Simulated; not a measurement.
Runs of the program on ScAl3. The structure is cubic, space group Pm-3m (No. 221). The conventional cell has a = 4.088 Å, b = 4.088 Å, c = 4.088 Å, α = 90.00°, β = 90.00°, γ = 90.00°. Sc (site symmetry m-3m) is surrounded by 12 Al at 2.89 Å. Around Al (site symmetry 4/mmm) lie 4 Sc at 2.89 Å and 8 Al at 2.89 Å. The cell is a database's computed one.

| level | cutoff (eV) | pressure (GPa) |
| --- | --- | --- |
| PBEsol | 164 | -1.1 |
| r2SCAN | 164 | -0.1 |
| PBE | 164 | (a) |
| LDA | 165 | -3.7 |

Alike in all rows: task band structure; potentials or basis all-electron LAPW, scalar-relativistic; no spin polarisation; cell as given; k mesh 7 × 7 × 7; smearing fermi-dirac 0.05 eV; basis error allowed 0.002 eV/atom.

Q: Estimate the missing entries.

A: (a) 1.1.

Not every run made on this cell is shown here.

Run times: 4 timed runs behind this (inputs of 4 atoms) took 22 to 36 s of wall time each, on 2 threads of Intel Xeon at 2.5 GHz (Skylake/Cascade Lake). The hosts were shared, so the times are rough. The program was a development build.
